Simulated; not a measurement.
# What moves the field gradients of Cs₂CO₃?

Cell of run 1: an entry of the Crystallography Open Database (COD), atoms as given.

Space group P2_1/c (No. 14); a = 6.1200, b = 10.2700, c = 8.1400 Å, β = 95.85°.

| site | Wyckoff | site symmetry | x | y | z |
| --- | --- | --- | --- | --- | --- |
| Cs1 | 4e | 1 | 0.2480 | 0.4110 | 0.6830 |
| Cs5 | 4e | 1 | 0.2400 | 0.7960 | 0.4990 |
| C | 4e | 1 | 0.2550 | 0.4270 | 0.1990 |
| O13 | 4e | 1 | 0.1020 | 0.3780 | 0.2790 |
| O17 | 4e | 1 | 0.2950 | 0.5510 | 0.2070 |
| O21 | 4e | 1 | 0.3670 | 0.3520 | 0.1100 |

One atom of each set is listed.

Relaxed positions (PBE, cell held):

Cs1 (0.2454, 0.4138, 0.6733)
Cs5 (0.2566, 0.7929, 0.5202)
C (0.2410, 0.4238, 0.2612)
O13 (0.0712, 0.3514, 0.2825)
O17 (0.2553, 0.5400, 0.3265)
O21 (0.3955, 0.3811, 0.1771)

All runs are DFT with the program (plane waves and PAW, scalar-relativistic unless spin–orbit coupling is named, Γ-centred meshes, Fermi–Dirac smearing where given) in this cell.

Run 1: PBE, atoms as given; 420 eV, 4×3×3 k-points, smearing 0.02 eV.
Run 2: PBE, atoms relaxed; 420 eV, 4×3×3 k-points, smearing 0.02 eV.
Run 3: r2SCAN, at the relaxed atoms; 500 eV, 4×3×3 k-points, smearing 0.02 eV.

```
run  Cs1 V_zz (η)  Cs5 V_zz (η)   O21 V_zz (η)
  1  10.34 (0.89)  16.99 (0.60)  -12.56 (0.82)
  2  10.92 (0.28)   9.13 (0.45)  -12.15 (0.87)
  3             ?             ?              ?
```

V_zz in 10²¹ V/m²; 3 of the 6 sets of like atoms are followed.

Question: Estimate the row of run 3.

Answer: Cs1: 11.24 (0.28); Cs5: 9.64 (0.43); O21: -12.67 (0.86). It lies nearest to run 2, from whose tensors on these sites it differs by 0.52 at most (largest principal value of the difference, on O21). Taken one at a time, the positions of the atoms (as given or relaxed) move the tensors on these sites by up to 12.17 (largest principal value of the change, on Cs1), the functional (r2SCAN with its higher cutoff) by 0.52 (O21). On Cs1 and Cs5 V_xx and V_yy change places between runs (or their axes turn by over 50°), so η hides a larger change.

Without spin–orbit coupling (the program notes it for Cs) the gradients can shift by some per cent, and by up to a factor of two, as the program warns. In runs 1, 3 the atoms aren't at the calculated equilibrium (largest force 2.9, 0.56 eV/Å). The cell isn't the equilibrium one in run 1 (calculated pressure 6 GPa), and the entry's cell may itself be off.

Timing: 3 timed runs behind this (inputs of 24 atoms) needed 82 s to 13 min of wall time each, on one thread of Arm Neoverse V2. Launch command: `dft run input.yaml --threads 1 --pin off --max-ram 3072MiB --backend cpu --events-out ev --progress --plain --runs-dir out`. The hosts were shared, so the times are rough. The program was a development build.
